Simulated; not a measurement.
FeSi2: all-electron results

```
Fe Si
1.0
     2.68400    0.00000    0.00000
     0.00000    2.68400    0.00000
     0.00000    0.00000    5.12800
Fe Si
1 2
Direct
  0.00000 0.00000 0.00000
  0.50000 0.50000 0.27000
  0.50000 0.50000 0.73000
```

Atom numbers follow the list: Fe1, Si2, Si3.

The cell is COD entry 9016134, as deposited and not checked against the literature; nothing was relaxed. It differs from other determinations.

Levels of theory: DFT, PBEsol, all-electron LAPW, scalar-relativistic; DFT, PBEsol, PAW with the program's default frozen-core files, scalar-relativistic.

For LAPW: a Γ-centred 14×14×7 k mesh, Fermi–Dirac smearing of 0.08 eV, basis error target 0.5 meV/atom, spin-polarised from start moments Fe1 3 μB (the moments died away, and the run ended non-magnetic). PAW takes a cutoff of 420 eV at this cell (files made with PBE, cores remade for this functional). The runs share mesh, smearing and spin set-up. Values come from LAPW unless marked.

```
Largest force                            : 0.256 eV/Å on Si2
Band gap                                 : none at this level of theory (metallic, semimetallic, or a small gap that the functional closes)
Stress xx, yy, zz (compression positive) : -1.02, -1.02, -2.59 GPa
Pressure at this cell                    : -15.4 kbar
Volume per atom                          : 83.1 bohr³
```

Problem. Density of states at the Fermi level (0.2 eV bin): what does the calculation give?

Solution. 0.68 states/eV per cell.

Problem. Bader charges (from the PAW run): what does the calculation give?

Solution. Fe1 -0.57, Si2 +0.29 e.

Problem. Löwdin charges (with 0.34 e of the cell spilling out of the atomic basis, so their sizes and signs hang on that basis): what does the calculation give?

Solution. Fe1 0.31, Si2 0.01 e.

Cost: of two timed runs behind this (inputs of 3 atoms), the shorter needed 43 s of wall time and the longer 2.3 min, on one thread of Arm Neoverse V2. Launch command: `dft run input.yaml --threads 1 --pin off --max-ram 6144MiB --backend cpu --events-out ev --progress --plain --runs-dir out`. The hosts were shared, so the times are rough. The program was a development build.
